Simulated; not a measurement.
# CuTe (Pmmn): reference runs

Aim: a first look at CuTe with PBEsol, on the cell as given and on a disturbed one.

Program: an electronic-structure code. These are calculated values, not measurements. Logs are shortened: lines on timing, memory, paths and dates and some standing lists are left out, and cuts for length are marked.

## Step 1: The structure

It takes space group Pmmn (No. 59, orthorhombic). Conventional cell: a = 3.155 Å, b = 4.092 Å, c = 6.956 Å, α = 90.00°, β = 90.00°, γ = 90.00°. Around Te (site symmetry mm2) lie 4 Cu at 2.60 to 2.76 Å. Around Cu (site symmetry mm2) lie 4 Te at 2.60 to 2.76 Å and 4 Cu at 2.67 Å.

## Step 2: Single point, PBEsol

Input file input.yaml:

```yaml
crystal:
  lattice:
    - [3.155, 0.0, 0.0]
    - [0.0, 4.092, 0.0]
    - [0.0, 0.0, 6.956]
  atoms:
    - { symbol: Te, position: [0.5, 0.5, 0.7787] }
    - { symbol: Te, position: [0.0, 0.0, 0.2213] }
    - { symbol: Cu, position: [0.5, 0.0, 0.5473] }
    - { symbol: Cu, position: [0.0, 0.5, 0.4527] }
hamiltonian:
  xc: pbesol
  pseudopotentials: { kind: paw }
kpoints:
  mp_grid: { grid: [8, 7, 4] }
scf:
  occupations: { method: fermi_dirac, width: 0.05 }
output:
  forces: true
  stress: true
  eigenvalues: true
```

Potentials or basis: built-in PAW.

Run with:

```sh
$ dft run input.yaml --threads 2 --pin off --max-ram 5632MiB --backend cpu --events-out ev --progress --plain --runs-dir out
```

The log of the run:

```text
Warning: RAYON_NUM_THREADS=2 ignored (pool sized by the plan → 2); use --threads N
Engine: dft, aarch64-unknown-linux-gnu
Pseudopotentials: kind: paw
Pseudopotential: Te, paw, valence charge 16, recommended cutoff 420 eV (normal), Te.paw
Pseudopotential: Cu, paw, valence charge 19, recommended cutoff 420 eV (normal), Cu.paw
Functional definition: PBEsol
  exchange = pbesol_x
  correlation = pbesol_c
Crystal: 4 atoms, lattice volume = 89.804 Å³
Basis set: ecut = 420 eV, 1773 PW (Γ), exchange–correlation on 48×60×96 points (8 copies of the dense FFT grid, shifted against one another)
Bands: 42, of which v1, the nominal top of the filled ones, is band 35 counted from 1 (34 counted from 0)
Symmetry: 8 space group operations
Space group: Pmmn (ITA 59), of the structure as read, at distance tolerance 4.5e-5 Å
k-points: 60 of 224
Non-local potential: Te, projectors of the file, l = 0: 2, l = 1: 2, l = 2: 2, l = 3: 2
Non-local potential: Cu, projectors of the file, l = 0: 3, l = 1: 2, l = 2: 3, l = 3: 1
PAW form: soft (Blöchl's): semilocal exchange-correlation on the pseudo side does not see the compensation charge
PAW frozen core: Te, regenerated for the run's functional, and the local potential with it (the file was generated under x = pbe(κ = 0.804, μ = 0.2195149727645171), c = pbe(β = 0.06672455060314922))
PAW frozen core: Cu, regenerated for the run's functional, and the local potential with it (the file was generated under x = pbe(κ = 0.804, μ = 0.2195149727645171), c = pbe(β = 0.06672455060314922))
PAW one-centre angular grid: Te, 590 points (default); XC on 64 Gauss nodes
PAW one-centre angular grid: Cu, 590 points (default); XC on 64 Gauss nodes
Initial density: superposition of atomic densities (neutral atoms: chi_scale 0, normalization atom), corrected by the library's trained network
Initial wavefunctions: pseudopotential atomic-orbital guess
Functional: x = pbesol(κ = 0.804, μ = 0.12345679012345678), c = pbesol(β = 0.046)
SCF iter   1: F=—  HF=-26980.794027 eV  |F-HF|=—  |Δ(HF+E_count)|=         —  Δρ=1.16e-2  dr2=7.95e-2  ethr=1.77e-3  ⟨swp⟩=6.8  Hψ=10164  notcnv=0  defer=15
preconditioner: auto → LDOS  [metal: Δε(μ)=0.072 eV  Ē_g=8.400 eV  σ=0.050 eV  W_gap=0.33  n_scr=24 (ndim 8)  ℏωp=22.8 eV  f_vac=0.072  D(μ)=1.40/eV (n_scr^D=4)  β→1.0]
SCF iter   2: F=—  HF=-26980.825038 eV  |F-HF|=—  |Δ(HF+E_count)|=   3.10e-2  Δρ=1.75e-2  dr2=1.52e-1  ethr=1.14e-4  ⟨swp⟩=2.0  Hψ=5404  notcnv=0  defer=119
SCF iter   3: F=—  HF=-26980.783470 eV  |F-HF|=—  |Δ(HF+E_count)|=   4.16e-2  Δρ=5.43e-3  dr2=1.65e-2  ethr=1.14e-4  ⟨swp⟩=2.2  Hψ=4817  notcnv=0  defer=119
SCF iter   4: F=—  HF=-26980.779081 eV  |F-HF|=—  |Δ(HF+E_count)|=   4.39e-3  Δρ=1.30e-3  dr2=9.70e-4  ethr=2.36e-5  ⟨swp⟩=2.0  Hψ=4013  notcnv=0  defer=119
SCF iter   5: F=—  HF=-26980.778883 eV  |F-HF|=—  |Δ(HF+E_count)|=   1.98e-4  Δρ=2.07e-4  dr2=2.65e-5  ethr=1.39e-6  ⟨swp⟩=2.0  Hψ=3155  notcnv=0  defer=119
SCF iter   6: F=—  HF=-26980.778888 eV  |F-HF|=—  |Δ(HF+E_count)|=   4.66e-6  Δρ=3.65e-5  dr2=1.12e-6  ethr=3.79e-8  ⟨swp⟩=2.8  Hψ=4222  notcnv=0  defer=119
SCF iter   7: F=-26980.778888 eV  HF=-26980.778888 eV  |F-HF|=1.98e-8  |Δ(HF+E_count)|=   3.96e-8  Δρ=4.25e-6  dr2=3.43e-8  ethr=1.43e-10  ⟨swp⟩=8.6  Hψ=12000  notcnv=0
SCF 1 converged in 7 iterations: F = -26980.778888 eV  dr2 = 3.43e-8
SCF converged after 7 iterations
Free energy (F): -26980.778888 eV
Harris-Foulkes:  -26980.778888 eV  (|F-HF|=1.98e-8)
Internal energy: -26980.767636 eV  (E = F + TS)
E sigma→0 (E₀):  -26980.773262 eV
Entropy (-TS):   -0.011252 eV (-2.813 meV/atom)
Fermi energy:    10.885687 eV
--- Per-component energies (eV) ---
  E_band       = -1396.061437
  E_kinetic    = 961.875403
  E_local      = -15236.674813  (includes V_loc(G=0)·N_el)
  E_nonlocal   = 178.281436
  E_hartree    = 7407.357058
  E_xc         = -423.331054
  E_vxc        = -437.180617  (∫ρ·V_xc dr)
  E_paw        = -12431.729352  (= ΣΔE_a)
  E_vpaw       = -1677.063390  (= ΣTr[D̂ρ^β])
  E_aug_tail   = 0.000170  (compensation charges beyond the density's cutoff)
  E_ewald      = -7437.708518
  E_core_change = 1.162035  (= ΣΔE_core)
  E_smearing   = -0.011252  (= −TS)
  E_closure    = 0.000000  (closes the sum)
  Σ components = -26980.778888   (vs F -26980.778888, Δ=0.00e0)
--- Forces (eV/Å), atoms counted from 1 ---
  atom   1  Te    -0.00000000     0.00000000    -0.28061875
  atom   2  Te     0.00000000     0.00000000     0.28061875
  atom   3  Cu     0.00000000     0.00000000    -0.13115423
  atom   4  Cu    -0.00000000     0.00000000     0.13115423
  max |Σ_I F_I| component: 0.00e0 eV/Å
--- Stress (GPa, compression-positive) ---
       -3.074145       0.000000      -0.000000
        0.000000      -3.165244      -0.000000
       -0.000000      -0.000000      -2.025391
  P = ⅓ Tr σ = -2.7549 GPa (-27.549 kbar)
--- Band table (eV; the first three rows and the last of 60) ---
  k-point 0: bands = ["-101.2695", "-101.2644", "-58.8548", "-58.8438", "-58.8423", "-58.8162", "-58.7455", "-58.7249", "-26.1944", "-26.1944", "-26.1255", "-26.1242", "-26.1052", "-26.1046", "-26.0401", "-26.0372", "-26.0328", "-26.0321", "-2.2097", "-1.1987", "4.3006", "6.7916", "6.8324", "7.6688", "7.7109", "7.8704", "7.9683", "8.0877", "8.4508", "8.6365", "8.6779", "9.1281", "9.9614", "11.1839", "12.4277", "12.7295", "13.3785", "14.1269", "14.6062", "15.9278", "18.0311", "18.5277"]
  k-point 1: bands = ["-101.2695", "-101.2645", "-58.8548", "-58.8438", "-58.8424", "-58.8161", "-58.7455", "-58.7249", "-26.1944", "-26.1944", "-26.1255", "-26.1242", "-26.1051", "-26.1046", "-26.0400", "-26.0372", "-26.0328", "-26.0322", "-2.0951", "-1.3811", "4.6919", "6.5524", "6.7737", "7.6688", "7.7041", "7.8124", "8.0841", "8.1429", "8.4507", "8.6357", "8.7566", "9.1281", "9.3594", "10.8271", "12.8646", "13.0804", "13.6599", "13.9221", "15.1982", "15.3262", "18.2840", "19.0557"]
  k-point 2: bands = ["-101.2695", "-101.2644", "-58.8548", "-58.8438", "-58.8424", "-58.8162", "-58.7455", "-58.7249", "-26.1944", "-26.1944", "-26.1255", "-26.1242", "-26.1051", "-26.1047", "-26.0399", "-26.0373", "-26.0327", "-26.0323", "-1.8516", "-1.6885", "5.3669", "5.9928", "6.7245", "7.6157", "7.6688", "7.8991", "8.0805", "8.2815", "8.4507", "8.6380", "8.8722", "8.9105", "9.1281", "10.4833", "13.0756", "13.3966", "13.6453", "13.9692", "15.3240", "15.8890", "18.3755", "18.4360"]
  k-point 59: bands = ["-101.2668", "-101.2668", "-58.8428", "-58.8428", "-58.8381", "-58.8381", "-58.7361", "-58.7361", "-26.1447", "-26.1447", "-26.1247", "-26.1247", "-26.1225", "-26.1225", "-26.0376", "-26.0376", "-26.0281", "-26.0281", "0.6347", "0.6347", "5.3318", "5.3318", "7.0196", "7.0196", "7.4821", "7.4821", "7.8879", "7.8879", "8.1026", "8.1026", "8.7123", "8.7123", "9.1539", "9.1539", "9.5757", "9.5757", "14.1898", "14.1898", "14.6873", "14.6873", "16.4939", "16.4939"]
```

Wall time 6.8 s (2 threads of Arm Neoverse V2, shared host); peak memory 0.47 GiB.

Results:

- Free energy: -26980.7789 eV
- Pressure: -2.8 GPa
- Largest force: 0.281 eV/Å
- Band gap on the k mesh: none (metal or under the smearing width)

Forces on the atoms (eV/Å):
```
Te   0.000  0.000 -0.281
Te   0.000  0.000  0.281
Cu   0.000  0.000 -0.131
Cu   0.000  0.000  0.131
```

Caveat: this functional lacks dispersion, which binds the layers, so the pressure and a relaxed spacing across them are unreliable; the PAW data sets come from PBE, with cores solved anew for the run's functional, which leaves a small shift of forces and pressure.

## Step 3: Single point, PBEsol (atoms moved at random, drawn with an rms of 0.05 Å)

Input file input.yaml:

```yaml
crystal:
  lattice:
    - [3.155, 0.0, 0.0]
    - [0.0, 4.092, 0.0]
    - [0.0, 0.0, 6.956]
  atoms:
    - { symbol: Te, position: [0.498702, 0.504093, 0.780064] }
    - { symbol: Te, position: [-0.015725, -0.009737, 0.22759] }
    - { symbol: Cu, position: [0.503385, -0.009693, 0.544157] }
    - { symbol: Cu, position: [-0.007126, 0.510061, 0.455925] }
hamiltonian:
  xc: pbesol
  pseudopotentials: { kind: paw }
kpoints:
  mp_grid: { grid: [8, 7, 4] }
scf:
  occupations: { method: fermi_dirac, width: 0.05 }
output:
  forces: true
  stress: true
  eigenvalues: true
```

Potentials or basis: built-in PAW.

Run with:

```sh
$ dft run input.yaml --threads 2 --pin off --max-ram 5632MiB --backend cpu --events-out ev --progress --plain --runs-dir out
```

The log of the run:

```text
Warning: RAYON_NUM_THREADS=2 ignored (pool sized by the plan → 2); use --threads N
[... 7 set-up lines as earlier in the session ...]
Crystal: 4 atoms, lattice volume = 89.804 Å³
Basis set: ecut = 420 eV, 1773 PW (Γ), exchange–correlation on 48×60×96 points (8 copies of the dense FFT grid, shifted against one another)
Bands: 42, of which v1, the nominal top of the filled ones, is band 35 counted from 1 (34 counted from 0)
Symmetry: 1 space group operations
Space group: P1 (ITA 1), of the structure as read, at distance tolerance 4.5e-5 Å
k-points: 114 of 224 (time reversal used)
[... 38 lines left out ...]
  E_ewald      = -7353.983746
  E_core_change = 1.162035  (= ΣΔE_core)
  E_smearing   = -0.011303  (= −TS)
  E_closure    = -0.000000  (closes the sum)
  Σ components = -26980.760436   (vs F -26980.760436, Δ=0.00e0)
--- Forces (eV/Å), atoms counted from 1 ---
  atom   1  Te    -0.02451887    -0.20561973    -0.25338435
  atom   2  Te     0.06349958     0.33651088    -0.01799328
  atom   3  Cu    -0.05841172     0.35079409     0.06654529
  atom   4  Cu     0.01943522    -0.48171158     0.20484559
  max |Σ_I F_I| component: 2.64e-5 eV/Å
--- Stress (GPa, compression-positive) ---
       -2.309125      -0.065736      -0.314267
       -0.065736      -2.561923      -1.290504
       -0.314267      -1.290504      -0.921005
  P = ⅓ Tr σ = -1.9307 GPa (-19.307 kbar)
--- Band table (eV; the first three rows and the last of 114) ---
  k-point 0: bands = ["-101.3111", "-101.3038", "-58.9030", "-58.8965", "-58.8732", "-58.8417", "-58.7910", "-58.7657", "-26.2122", "-26.1782", "-26.1423", "-26.1225", "-26.1088", "-26.0892", "-26.0552", "-26.0488", "-26.0215", "-26.0161", "-2.2465", "-1.2282", "4.2888", "6.7133", "6.7630", "7.5831", "7.6770", "7.8425", "7.9482", "8.0017", "8.4082", "8.5490", "8.7165", "9.1253", "9.9552", "11.1780", "12.4779", "12.7072", "13.3601", "14.1247", "14.6252", "16.0057", "18.0513", "18.5351"]
  k-point 1: bands = ["-101.3111", "-101.3038", "-58.9030", "-58.8964", "-58.8732", "-58.8417", "-58.7910", "-58.7657", "-26.2122", "-26.1782", "-26.1423", "-26.1225", "-26.1088", "-26.0892", "-26.0552", "-26.0488", "-26.0215", "-26.0161", "-2.1361", "-1.4048", "4.6718", "6.4852", "6.7114", "7.5831", "7.6591", "7.8003", "7.9926", "8.1215", "8.4082", "8.5710", "8.7651", "9.1253", "9.3551", "10.8325", "12.8349", "13.1123", "13.6273", "13.9281", "15.1977", "15.4452", "18.2807", "19.0163"]
  k-point 2: bands = ["-101.3111", "-101.3038", "-58.9030", "-58.8964", "-58.8732", "-58.8417", "-58.7910", "-58.7657", "-26.2122", "-26.1782", "-26.1423", "-26.1225", "-26.1088", "-26.0892", "-26.0552", "-26.0488", "-26.0215", "-26.0161", "-1.9246", "-1.6787", "5.3220", "5.9599", "6.6668", "7.5802", "7.5840", "7.8739", "7.9896", "8.2568", "8.4083", "8.5931", "8.8477", "8.9018", "9.1253", "10.5043", "13.0261", "13.3954", "13.6717", "13.9414", "15.4669", "15.8982", "18.3389", "18.4345"]
  k-point 113: bands = ["-101.3095", "-101.3050", "-58.8992", "-58.8961", "-58.8658", "-58.8602", "-58.7834", "-58.7730", "-26.1624", "-26.1423", "-26.1401", "-26.1287", "-26.1089", "-26.1064", "-26.0541", "-26.0446", "-26.0206", "-26.0118", "0.5433", "0.6537", "5.1571", "5.2557", "7.0617", "7.1443", "7.4023", "7.4436", "7.8314", "7.8612", "8.1099", "8.1214", "8.7190", "8.7266", "9.2145", "9.2386", "9.4498", "9.4805", "13.4590", "13.6093", "14.0366", "14.1881", "17.2571", "17.3721"]
```

Wall time 21 s (2 threads of Arm Neoverse V2, shared host); peak memory 0.54 GiB.

What came out:

```yaml
Free_energy: -26980.7604 eV
Pressure: -1.9 GPa
Largest_force: 0.524 eV/Å
Band_gap_on_the_k_mesh: none (metal or under the smearing width)
```

Forces on the atoms (eV/Å):
```
Te  -0.025 -0.206 -0.253
Te   0.063  0.337 -0.018
Cu  -0.058  0.351  0.067
Cu   0.019 -0.482  0.205
```

Caveat: the PAW data sets come from PBE, with cores solved anew for the run's functional, which leaves a small shift of forces and pressure. The run has no spin-orbit coupling, so splittings on Te are missing.
